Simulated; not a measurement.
## MgAu: convergence with k mesh

Input of the first run (k mesh 3 × 3 × 3); the others differ in this setting and in those tied to it:

Contents of input.yaml:

```yaml
crystal:
  lattice:
    - [3.259, 0.0, 0.0]
    - [0.0, 3.259, 0.0]
    - [0.0, 0.0, 3.259]
  atoms:
    - { symbol: Au, position: [0.0, 0.0, 0.0] }
    - { symbol: Mg, position: [0.5, 0.5, 0.5] }
hamiltonian:
  xc: pbesol
  pseudopotentials: { kind: paw, source: jth, xc_functional: pbe }
kpoints:
  mp_grid: { grid: [3, 3, 3] }
scf:
  occupations: { method: methfessel_paxton, width: 0.05 }
output:
  forces: true
  stress: true
  eigenvalues: true
```

Potentials or basis: JTH PAW.

Command:

```sh
$ dft run input.yaml --threads 2 --pin off --max-ram 5632MiB --backend cpu --events-out ev --progress --plain --runs-dir out
```

Hardware: 2 threads of Arm Neoverse V2 (shared host).

| k mesh | energy less the tightest run, at zero smearing (meV/atom) | pressure (GPa) | SCF cycles | CPU time (s) | peak memory (GiB) |
| --- | --- | --- | --- | --- | --- |
| 3 × 3 × 3 | 166.24 | -0.65 | 8 | 0.63 | 0.26 |
| 4 × 4 × 4 | -46.04 | 1.44 | 8 | 1 | 0.26 |
| 5 × 5 × 5 | 7.74 | 0.36 | 8 | 1 | 0.27 |
| 6 × 6 × 6 | 18.41 | 0.28 | 8 | 1.6 | 0.29 |
| 7 × 7 × 7 | -12.76 | -0.60 | 8 | 1.6 | 0.28 |
| 9 × 9 × 9 | 1.89 | -0.17 | 8 | 2.6 | 0.31 |
| 11 × 11 × 11 | -0.12 | -0.06 | 8 | 4.2 | 0.34 |
| 13 × 13 × 13 | 0.00 | -0.18 | 8 | 6.1 | 0.37 |

Against the tightest run, the energy stays within 1 meV/atom from 11 × 11 × 11 on. Not settled before the last step: the pressure (to 0.1 GPa). Meshes of other sizes hit other points, so gaps and Fermi surfaces needn't settle smoothly. The tightest run that finished is the yardstick and may itself not be fully converged.

Spin-orbit coupling is left out, which matters for the levels of Au.
